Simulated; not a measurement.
# TlBiS2: from a migration barrier to a jump rate

All numbers below come from DFT PBE, scalar-relativistic, plane waves, PAW. Cutoff 420 eV, Γ-centred 6×6×4 k-points, Gaussian smearing of 0.05 eV. Spin–orbit coupling is left out, which can shift energies with elements as heavy as these. No spin polarisation.

In a supercell of 16 sites an atom of Bi jumps into a neighbouring Bi vacancy, a = 4.16 Å from site to site in the perfect crystal, with a cell charge of -3 (uniform background, no finite-size correction). The half-way point, relaxed in its symmetry, lies 1.187 eV above the relaxed vacancy. Take it as the barrier; the order of the saddle wasn't checked, and the cell is small.

With an assumed attempt frequency of 10¹³ s⁻¹, how often does the jump happen, and how fast does the vacancy diffuse?

Transition-state theory gives Γ = ν exp(−E/k_BT), and one such jump direction contributes Γa²/6 to the vacancy's diffusion coefficient averaged over directions:

| T (K) | E/k_BT | Γ (1/s) | Γa²/6 (cm²/s) |
| --- | --- | --- | --- |
| 300 | 45.9 | 1.1 × 10^-7 | 3.3 × 10^-23 |
| 600 | 23.0 | 1.1 × 10^3 | 3.1 × 10^-13 |
| 1000 | 13.8 | 1.0 × 10^7 | 3.0 × 10^-9 |
| 1500 | 9.2 | 1.0 × 10^9 | 3.0 × 10^-7 |

The rate reaches one jump a second at T = E/(k_B ln 10¹³) = 460 K. The number of equivalent jumps multiplies D if they link up through the crystal; a hop between two sites alone gives no long-range diffusion, which then waits on a higher barrier. In either case the atoms' own diffusion carries the vacancy concentration and a correlation factor besides. Rows above the melting point are formal, and so are rows where E/k_BT falls under about 3, since the theory needs rare jumps.

How much does an error of 0.1 eV in the barrier matter?

It multiplies the rate by exp(0.1 eV/k_BT): 48 at 300 K and 3.2 at 1000 K, more than the usual doubt about ν at low temperature.

Cost: 2 runs of about 38 core-minutes in all, on Arm Neoverse V1 (shared hosts).